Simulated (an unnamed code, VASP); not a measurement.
## Si55C36O44 (amorphous SiO2 against SiC(0001), +6 O): VASP beside the unnamed code

One calculation is typed for both programs; each brings its own data sets. How far apart do they land? The cell is taken from a series of runs on this material, whose earlier steps may have relaxed, scaled, displaced or heated it; both programs get it as it stands.

Main program and level: unnamed code; plane waves, with VASP 6.6.1 beside it; PBE.

### 1. The starting structure

The cell holds 135 atoms: 55 Si, 36 C and 44 O. Cell: a = 9.270 Å, b = 10.704 Å, c = 16.966 Å, α = 90.0°, β = 90.0°, γ = 90.0°. It derives from SiC (6 planes of 4H-SiC(0001)). A slab of 6 planes of 4H-SiC(0001) (starting lattice constant a = 3.09 A, c = 10.11 A), 9.27 x 10.70 A in plane. 63 atoms (19 Si, 44 O) packed at random between the slab and its periodic image at 2.2 g/cm^3 (a layer of 9.4 A) and pushed apart as soft spheres. Langevin MD at fixed cell with the MACE-MP-0b2 small potential (Batatia et al., arXiv:2401.00096), steps of 1.5 fs: 0.63 ps at 3200 K with the crystal held, 3200 to 1100 K in 1.8 ps with the crystal held, 1100 to 300 K in 0.9 ps with its inner planes held; soft walls kept the melt out of the crystal while it was held. Then all atoms and the cell's height relaxed. The structure's axis is c.

### 2. VASP: single point, PBE

A single point takes one fixed geometry, so differences don't come from the geometry; what else differs is listed under the comparison.

Lines of VASP's logs that name or quote its potential files are left out.

INCAR

```
SYSTEM = Si55C36O44
PREC = Accurate
ENCUT = 520
EDIFF = 1E-06
NELM = 120
ISMEAR = -1
SIGMA = 0.025
LREAL = Auto
ALGO = Normal
GGA = PE
NBANDS = 408
LORBIT = 11
LWAVE = .FALSE.
LCHARG = .FALSE.
ISIF = 2
LASPH = .TRUE.
GGA_COMPAT = .FALSE.
```

POSCAR

```
Si55C36O44
1.0
    9.2700000000      0.0000000000      0.0000000000
    0.0000000000     10.7040700000      0.0000000000
    0.0000000000      0.0000000000     16.9663800000
Si C O
55 36 44
Direct
    0.9938200000      0.0042800000      0.0435700000
    0.0124600000      0.0079800000      0.3547400000
    0.9948500000      0.1659600000      0.1977500000
    0.1611300000      0.2461400000      0.0503200000
    0.1597600000      0.2507800000      0.3413700000
    0.1636900000      0.4165200000      0.1961100000
    0.9948200000      0.4906500000      0.0463600000
    0.9999800000      0.5038700000      0.3465800000
    0.0032900000      0.6654600000      0.1917300000
    0.1640000000      0.7548800000      0.0523500000
    0.1749100000      0.7463000000      0.3482500000
    0.1645600000      0.9171500000      0.2016700000
    0.3264500000      0.0016400000      0.0619400000
    0.3446700000      0.9977700000      0.3558200000
    0.3311800000      0.1643400000      0.2027300000
    0.4868100000      0.2494200000      0.0513300000
    0.5064300000      0.2487400000      0.3474000000
    0.4975600000      0.4177500000      0.1950400000
    0.3203200000      0.5076600000      0.0431700000
    0.3308900000      0.5023500000      0.3445300000
    0.3332300000      0.6655900000      0.1971700000
    0.4955600000      0.7543300000      0.0502000000
    0.5138500000      0.7425200000      0.3374600000
    0.5012500000      0.9166200000      0.2019500000
    0.6563800000      0.9990400000      0.0467900000
    0.6782500000      0.0048200000      0.3484100000
    0.6635800000      0.1661900000      0.1991100000
    0.8166900000      0.2474700000      0.0489300000
    0.8342200000      0.2536000000      0.3479300000
    0.8304400000      0.4173200000      0.1951800000
[... 99 atom lines left out ...]
    0.7743400000      0.2528700000      0.9535500000
    0.6207700000      0.9976100000      0.9487300000
    0.3078800000      0.3233600000      0.4603700000
    0.6401500000      0.4645500000      0.9436000000
    0.3111200000      0.4949300000      0.6924800000
    0.8338100000      0.7092100000      0.9349300000
```

KPOINTS

```
Automatic mesh
0
Gamma
1 1 1
0 0 0
```

PAW data sets: Si, C and O (PBE family, release 64).

Launch:

```bash
export OMP_NUM_THREADS=3
mpirun -np 1 vasp_gam
```

Numbers of over 12 decimals in the logs are rounded to 6 here.

Log:

```text
[banner, memory and clock lines left out]
running    1 mpi-ranks, on    1 nodes
[...]
Offloading initialized ...    1 GPUs detected
[...]
LDA part: xc-table for (Slater+PW92), standard interpolation
 POSCAR, INCAR and KPOINTS ok, starting setup
[...]
entering main loop
       N       E                     dE             d eps       ncg     rms          rms(c)
DAV:   1     0.487966843393E+04    0.48797E+04   -0.35188E+05   816   0.149E+03
DAV:   2    -0.642082605256E+03   -0.55218E+04   -0.52725E+04  1016   0.335E+02
DAV:   3    -0.111880860597E+04   -0.47673E+03   -0.47079E+03   960   0.101E+02
DAV:   4    -0.113260147476E+04   -0.13793E+02   -0.13722E+02  1000   0.185E+01
[...]
DAV:  45    -0.100625673899E+04    0.37382E-05   -0.14917E-06   576   0.141E-03    0.215E-02
DAV:  46    -0.100625673783E+04    0.11623E-05   -0.90107E-07   528   0.124E-03    0.150E-02
DAV:  47    -0.100625673754E+04    0.28840E-06   -0.24762E-07   456   0.708E-04
   1 F= -.10062567E+04 E0= -.10061850E+04  d E =-.143437E+00
```

OUTCAR, selected parts (step 2):

```text
  FREE ENERGIE OF THE ION-ELECTRON SYSTEM (eV)
  ---------------------------------------------------
  free  energy   TOTEN  =     -1006.2567375418 eV

  energy  without entropy=    -1006.1133006332  energy(sigma->0) =    -1006.18501909
```

The run ends at a pressure of -0.20 GPa, with forces up to 1.9 eV/Å.

### 3. The unnamed code: single point, PBE

The unnamed code runs on its default PAW (the set named soft_2) files.

The same cell, functional, mesh and smearing now go to the unnamed code, which takes its cutoff from its data sets.

input.yaml

```yaml
crystal:
  lattice:
    - [9.27, 0.0, 0.0]
    - [0.0, 10.70407, 0.0]
    - [0.0, 0.0, 16.96638]
  atoms:
    - { symbol: Si, position: [0.99382, 0.00428, 0.04357] }
    - { symbol: Si, position: [0.01246, 0.00798, 0.35474] }
    - { symbol: Si, position: [0.99485, 0.16596, 0.19775] }
    - { symbol: C, position: [0.00081, 0.00095, 0.23731] }
    - { symbol: C, position: [0.98845, 0.16799, 0.08536] }
    - { symbol: C, position: [0.18587, 0.09379, 0.39281] }
    - { symbol: Si, position: [0.16113, 0.24614, 0.05032] }
    - { symbol: Si, position: [0.15976, 0.25078, 0.34137] }
    - { symbol: Si, position: [0.16369, 0.41652, 0.19611] }
    - { symbol: C, position: [0.16321, 0.24878, 0.23204] }
    - { symbol: C, position: [0.16281, 0.41453, 0.08382] }
    - { symbol: C, position: [0.0004, 0.33773, 0.37474] }
    - { symbol: Si, position: [0.99482, 0.49065, 0.04636] }
    - { symbol: Si, position: [0.99998, 0.50387, 0.34658] }
    - { symbol: Si, position: [0.00329, 0.66546, 0.19173] }
    - { symbol: C, position: [0.99726, 0.50165, 0.23056] }
    - { symbol: C, position: [0.99781, 0.66172, 0.07737] }
    - { symbol: C, position: [0.16796, 0.58242, 0.37817] }
    - { symbol: Si, position: [0.164, 0.75488, 0.05235] }
    - { symbol: Si, position: [0.17491, 0.7463, 0.34825] }
    - { symbol: Si, position: [0.16456, 0.91715, 0.20167] }
    - { symbol: C, position: [0.16762, 0.74975, 0.23438] }
    - { symbol: C, position: [0.15692, 0.91949, 0.08903] }
    - { symbol: C, position: [0.01628, 0.83757, 0.38819] }
    - { symbol: Si, position: [0.32645, 0.00164, 0.06194] }
    - { symbol: Si, position: [0.34467, 0.99777, 0.35582] }
    - { symbol: Si, position: [0.33118, 0.16434, 0.20273] }
    - { symbol: C, position: [0.33238, 0.99636, 0.24127] }
    - { symbol: C, position: [0.32599, 0.1674, 0.09157] }
    - { symbol: C, position: [0.5106, 0.08332, 0.3794] }
[... 99 atom lines left out ...]
    - { symbol: O, position: [0.77434, 0.25287, 0.95355] }
    - { symbol: O, position: [0.62077, 0.99761, 0.94873] }
    - { symbol: O, position: [0.30788, 0.32336, 0.46037] }
    - { symbol: O, position: [0.64015, 0.46455, 0.9436] }
    - { symbol: O, position: [0.31112, 0.49493, 0.69248] }
    - { symbol: O, position: [0.83381, 0.70921, 0.93493] }
kpoints:
  mp_grid: { grid: [1, 1, 1] }
hamiltonian:
  xc: pbe
scf:
  occupations: { method: fermi_dirac, width: 0.025 }
output:
  forces: true
```

Launch:

```bash
dft run input.yaml --threads 4 --pin off --max-ram 8192MiB --backend cpu --events-out ev --progress --plain --runs-dir out
```

Log:

```text
Engine: dft, aarch64-unknown-linux-gnu
Pseudopotentials: kind: paw
Pseudopotential: Si, paw, valence charge 4, recommended cutoff 420 eV (normal), Si.paw
Pseudopotential: C, paw, valence charge 4, recommended cutoff 420 eV (normal), C.paw
Pseudopotential: O, paw, valence charge 6, recommended cutoff 420 eV (normal), O.paw
Functional definition: PBE
  parameter kappa = 0.804
  parameter beta = 0.066725
  exchange = pbe_x(kappa = kappa, mu = beta*pi^2/3)
  correlation = pbe_c(beta = beta)
Crystal: 135 atoms, lattice volume = 1683.518 Å³
Basis set: ecut = 420 eV, 32953 PW (Γ), exchange–correlation on 128×144×240 points (8 copies of the dense FFT grid, shifted against one another)
Bands: 449, of which v1, the nominal top of the filled ones, is band 314 counted from 1 (313 counted from 0)
Symmetry: 1 space group operations
Space group: P1 (ITA 1), of the structure as read, at distance tolerance 1.2e-4 Å
k-points: 1
Non-local potential: Si, projectors of the file, l = 0: 2, l = 1: 2, l = 2: 2
Non-local potential: C, projectors of the file, l = 0: 2, l = 1: 2, l = 2: 1
Non-local potential: O, projectors of the file, l = 0: 2, l = 1: 2, l = 2: 1
PAW form: soft (Blöchl's): semilocal exchange-correlation on the pseudo side does not see the compensation charge
PAW one-centre angular grid: Si, 110 points (default); XC on 64 Gauss nodes
PAW one-centre angular grid: C, 110 points (default); XC on 64 Gauss nodes
PAW one-centre angular grid: O, 110 points (default); XC on 64 Gauss nodes
Initial density: superposition of atomic densities (neutral atoms: chi_scale 0, normalization atom), corrected by the library's trained network
Initial wavefunctions: pseudopotential atomic-orbital guess
Functional: x = pbe(κ = 0.804, μ = 0.219515), c = pbe(β = 0.066725)
SCF iter   1: F=—  HF=-69020.547882 eV  |F-HF|=—  |Δ(HF+E_count)|=         —  Δρ=1.79e-2  dr2=2.03e1  ethr=1.77e-3  ⟨swp⟩=7.0  Hψ=2022  notcnv=0  defer=123
preconditioner: auto → LDOS  [insulator: Δε(μ)=0.162 eV  Ē_g=13.730 eV  σ=0.025 eV  W_gap=0.92  n_scr=344 (ndim 8)  ℏωp=22.7 eV  f_vac=0.122  D(μ)=6.56/eV (n_scr^D=16)  ε∞_Penn≈3.7  β→1.0]
SCF iter   2: F=—  HF=-69025.518604 eV  |F-HF|=—  |Δ(HF+E_count)|=    4.97e0  Δρ=4.75e-2  dr2=1.39e2  ethr=1.77e-3  ⟨swp⟩=3.0  Hψ=639  notcnv=0  defer=127  recentre
preconditioner: auto → Resta (q_TF=auto, 2.315 Å⁻¹)  ε∞=3.9  [insulator: Δε(μ)=0.342 eV  Ē_g=13.359 eV  σ=0.025 eV  W_gap=1.00  n_scr=344 (ndim 8)  ℏωp=22.7 eV  f_vac=0.123  D(μ)=0.20/eV (n_scr^D=0)  ε∞_Penn≈3.9  β→0.5]
SCF iter   3: F=—  HF=-69020.289759 eV  |F-HF|=—  |Δ(HF+E_count)|=    5.23e0  Δρ=1.92e-2  dr2=1.54e1  ethr=1.77e-3  ⟨swp⟩=3.0  Hψ=569  notcnv=0  defer=124
SCF iter   4: F=—  HF=-69019.231425 eV  |F-HF|=—  |Δ(HF+E_count)|=    1.06e0  Δρ=1.22e-2  dr2=6.07e0  ethr=1.77e-3  ⟨swp⟩=2.0  Hψ=519  notcnv=0  defer=124
SCF iter   5: F=—  HF=-69019.133272 eV  |F-HF|=—  |Δ(HF+E_count)|=   9.82e-2  Δρ=1.41e-2  dr2=8.16e0  ethr=9.67e-4  ⟨swp⟩=2.0  Hψ=326  notcnv=0  defer=126
SCF iter   6: F=—  HF=-69018.857820 eV  |F-HF|=—  |Δ(HF+E_count)|=   2.75e-1  Δρ=9.55e-3  dr2=3.83e0  ethr=9.67e-4  ⟨swp⟩=1.0  Hψ=517  notcnv=0  defer=126
SCF iter   7: F=—  HF=-69018.807988 eV  |F-HF|=—  |Δ(HF+E_count)|=   4.98e-2  Δρ=1.27e-2  dr2=5.56e0  ethr=6.10e-4  ⟨swp⟩=2.0  Hψ=324  notcnv=0  defer=126
SCF iter   8: F=—  HF=-69018.802045 eV  |F-HF|=—  |Δ(HF+E_count)|=   5.94e-3  Δρ=1.54e-2  dr2=7.56e0  ethr=6.10e-4  ⟨swp⟩=1.0  Hψ=323  notcnv=0  defer=126
SCF iter   9: F=—  HF=-69018.799048 eV  |F-HF|=—  |Δ(HF+E_count)|=   3.00e-3  Δρ=7.92e-3  dr2=2.94e0  ethr=6.10e-4  ⟨swp⟩=1.0  Hψ=517  notcnv=0  defer=126
SCF iter  10: F=—  HF=-69018.932251 eV  |F-HF|=—  |Δ(HF+E_count)|=   1.33e-1  Δρ=1.16e-2  dr2=6.07e0  ethr=4.69e-4  ⟨swp⟩=2.0  Hψ=324  notcnv=0  defer=126
[...]
SCF iter  12: F=—  HF=-69018.724902 eV  |F-HF|=—  |Δ(HF+E_count)|=   6.70e-2  Δρ=1.10e-2  dr2=4.31e0  ethr=4.51e-4  ⟨swp⟩=1.0  Hψ=517  notcnv=0  defer=126
SCF iter  13: F=—  HF=-69018.711782 eV  |F-HF|=—  |Δ(HF+E_count)|=   1.31e-2  Δρ=4.30e-3  dr2=7.95e-1  ethr=4.51e-4  ⟨swp⟩=1.0  Hψ=323  notcnv=0  defer=126
SCF iter  14: F=—  HF=-69018.702596 eV  |F-HF|=—  |Δ(HF+E_count)|=   9.19e-3  Δρ=2.29e-3  dr2=2.34e-1  ethr=1.27e-4  ⟨swp⟩=1.0  Hψ=323  notcnv=0  defer=126
SCF iter  15: F=—  HF=-69018.709482 eV  |F-HF|=—  |Δ(HF+E_count)|=   6.89e-3  Δρ=6.24e-3  dr2=1.46e0  ethr=3.72e-5  ⟨swp⟩=1.0  Hψ=323  notcnv=0  defer=126  recentre
SCF iter  16: F=—  HF=-69018.705624 eV  |F-HF|=—  |Δ(HF+E_count)|=   3.86e-3  Δρ=5.50e-3  dr2=1.16e0  ethr=3.72e-5  ⟨swp⟩=1.0  Hψ=323  notcnv=0  defer=126
SCF iter  17: F=—  HF=-69018.700104 eV  |F-HF|=—  |Δ(HF+E_count)|=   5.52e-3  Δρ=1.65e-3  dr2=1.10e-1  ethr=3.72e-5  ⟨swp⟩=1.0  Hψ=323  notcnv=0  defer=126
[...]
SCF iter  36: F=—  HF=-69018.700988 eV  |F-HF|=—  |Δ(HF+E_count)|=   9.21e-8  Δρ=5.94e-6  dr2=1.53e-6  ethr=1.08e-10  ⟨swp⟩=2.0  Hψ=324  notcnv=0  defer=126
SCF iter  37: F=—  HF=-69018.700988 eV  |F-HF|=—  |Δ(HF+E_count)|=   2.08e-9  Δρ=3.14e-6  dr2=4.38e-7  ethr=1.08e-10  ⟨swp⟩=1.0  Hψ=323  notcnv=0  defer=126
SCF iter  38: F=—  HF=-69018.700988 eV  |F-HF|=—  |Δ(HF+E_count)|=   2.64e-8  Δρ=1.84e-6  dr2=1.75e-7  ethr=6.98e-11  ⟨swp⟩=1.0  Hψ=323  notcnv=0  defer=126
SCF iter  39: F=-69018.700988 eV  HF=-69018.700988 eV  |F-HF|=6.17e-8  |Δ(HF+E_count)|=   1.46e-8  Δρ=1.08e-6  dr2=5.99e-8  ethr=1.59e-11  ⟨swp⟩=2.0  Hψ=1047  notcnv=0
SCF 1 converged in 39 iterations: F = -69018.700988 eV  dr2 = 5.99e-8
  greatest PAW one-centre occupation: 0.876 electrons in one spin orbital (limit 2), on the O atom at site 115 (counted from 0), in its partial waves of l = 0
SCF converged after 39 iterations
Free energy (F): -69018.700988 eV
Harris-Foulkes:  -69018.700988 eV  (|F-HF|=6.17e-8)
Internal energy: -69018.557607 eV  (E = F + TS)
E sigma→0 (E₀):  -69018.629297 eV
Entropy (-TS):   -0.143380 eV (-1.062 meV/atom)
Fermi energy:    5.439861 eV
--- Per-component energies (eV) ---
  E_band       = -1047.726059
  E_kinetic    = 13507.990882
  E_local      = -32857.209958  (includes V_loc(G=0)·N_el)
  E_nonlocal   = 4419.124225
  E_hartree    = 12416.409147
  E_xc         = -8090.215931
  E_vxc        = -8965.604676  (∫ρ·V_xc dr)
  E_paw        = -38762.383509  (= ΣΔE_a)
  E_vpaw       = -1984.962752  (= ΣTr[D̂ρ^β])
  E_aug_tail   = 0.111831  (compensation charges beyond the density's cutoff)
  E_ewald      = -19652.384294
  E_smearing   = -0.143380  (= −TS)
  E_closure    = -0.000000  (closes the sum)
  Σ components = -69018.700988   (vs F -69018.700988, Δ=0.00e0)
--- Forces (eV/Å), atoms counted from 1 ---
  atom   1  Si     0.00303570     0.28577056    -0.40831224
  atom   2  Si     0.02101295    -0.25217221     0.75720627
  atom   3  Si     0.25191715     0.05022556    -0.51781988
  atom   4  C     -0.08817536     0.25205180     0.35598485
  atom   5  C     -0.13128618    -0.01092480     0.13618701
  atom   6  C     -0.15848182     0.04647266     0.08840222
  atom   7  Si    -0.32131780    -0.00464990    -0.39961565
  atom   8  Si     0.84218065     0.32497298     0.21744552
  atom   9  Si     0.28260335    -0.03087150    -0.45286468
  atom  10  C     -0.49923646    -0.07255095     0.13909270
  atom  11  C     -0.00206572    -0.02929070     0.16776400
  atom  12  C     -0.14587489    -0.17415359    -0.76506698
  atom  13  Si     0.03310990    -0.35935064    -0.73739431
  atom  14  Si     0.29619985     0.20319398     0.81128830
  atom  15  Si    -0.16660604     0.06603961    -0.54555634
  atom  16  C      0.17714185    -0.35309109     0.33537102
  atom  17  C      0.03537078     0.11121166     0.24109750
  atom  18  C     -0.29400321     0.11025441    -0.96965137
  atom  19  Si     0.33711309    -0.17088625    -0.82127088
  atom  20  Si     0.40159236     0.10328857     0.67275151
  atom  21  Si    -0.00684423     0.09853580    -0.51208758
  atom  22  C      0.06563599    -0.21620807     0.24272573
  atom  23  C     -0.22463899     0.04621297     0.47036919
  atom  24  C     -0.03064736     0.12009717    -0.07547804
[...]
atom 128  O     -0.08534154    -0.15149056     0.09401523
  atom 129  O      0.05084088    -0.35940077     0.13132452
  atom 130  O     -0.11480593    -0.07171368     0.04997622
  atom 131  O      0.02505671    -0.09543769     0.39182821
  atom 132  O     -0.60222549    -0.53526098     0.52828427
  atom 133  O     -0.02223455    -0.07475951     0.26553569
  atom 134  O     -0.01621804    -0.07209515    -0.14499355
  atom 135  O     -0.05941167     0.10579861     0.77916301
  max |Σ_I F_I| component: 7.10e-4 eV/Å
```

Run time: 51 s. Hardware: 4 threads of Arm Neoverse V1, shared host; peak memory 2.3 GiB.

The column dr2 measures how far the density is from self-consistency, as an energy; F and HF (Harris–Foulkes) agree once it is small.

### 4. Side by side

Known differences besides the potentials themselves: the cutoff is 420 eV in the unnamed code and 520 eV in VASP (PREC = Accurate, projectors in real space). Total energies have different zeros and are not compared.

Forces on 8 of the 135 atoms, those with the largest forces and the largest differences (eV/Å; atoms numbered as in POSCAR):

```csv
atom,"unnamed code x, y, z","VASP x, y, z"
Si29,"0.004, 0.109, 1.090","0.004, 0.110, 1.093"
Si52,"0.278, -0.327, 1.128","0.312, -0.359, 1.096"
Si54,"-0.702, 0.762, 1.408","-0.765, 0.798, 1.494"
C73,"0.197, 0.301, -0.796","0.235, 0.330, -0.973"
C85,"0.329, -0.060, -1.042","0.323, -0.063, -1.046"
C91,"0.012, 0.579, -0.764","-0.030, 0.630, -0.943"
O102,"0.281, -0.999, -0.085","0.287, -1.058, -0.081"
O104,"0.648, -0.511, 0.463","0.668, -0.532, 0.622"
```

The forces differ by 26 meV/Å r.m.s., which is 8.0 % of the r.m.s. force of 0.332 eV/Å (both taken over all components).

### 5. Results

* r.m.s. force difference (single point, PBE): 8.0 % of the r.m.s. force

The r.m.s. force difference is 8.0 % of the r.m.s. force (single point, PBE), beyond the 3 % picked in this series as the mark of a large difference. What causes the difference of the single point, PBE pair stays open here. How closely two codes agree says nothing of how well the functional describes the real material.

[Lines on the potential files, build, host, timing and source positions are cut from VASP's logs without a mark.]

[Logs are printed without paths, hosts, clocks, repeated set-up lines and the standing remarks that a program may print on its own settings, such as how far it seeks lower states.]

[Hosts, paths, dates, database ids (printed as entryN), source tags and the programs' standing remarks are cut or masked in the printed files.]

[VASP runs that did not converge can be left out without a line of their own.]
